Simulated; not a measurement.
Computed with DFT PBEsol, scalar-relativistic, plane waves, PAW.

Cutoff 420 eV; k points 6×6×6 on the computed 5-atom cell (Γ-centred); Gaussian smearing, width 0.02 eV; no spin polarisation.

```xyz
5
Lattice="5.4545 0.0000 0.0000 -2.7272 4.7237 0.0000 0.0000 0.0000 5.6848" Properties=species:S:1:pos:R:3 pbc="T T T"
Rb    2.7272    1.5746    3.8506
Rb    0.0000    3.1491    1.8342
Pd    0.0000    0.0000    0.0000
C     0.0000    0.0000    3.6058
C     0.0000    0.0000    2.0790
```

Question: Is this geometry at equilibrium? Which atom feels the largest force?

Answer: It isn't. Atom 4 (C) feels (0.00, 0.00, -7.19) eV/Å, 7.188 eV/Å in size, and symmetry-related atoms feel the same size.

Question: Give all forces and the stress.

Answer:
```
atom Fx Fy Fz
 Rb1  0.000  0.000   0.278
 Rb2  0.000  0.000  -0.278
 Pd3  0.000  0.000   0.000
  C4  0.000  0.000  -7.188
  C5  0.000  0.000   7.188
```
Stress (GPa, compression positive):
```
 -0.91   0.00   0.00
  0.00  -0.91   0.00
  0.00   0.00 -23.00
```

Run time: the PBEsol single point behind this (5 atoms in its input) needed 6.9 s on one thread (processor not recorded). The program was a development build.
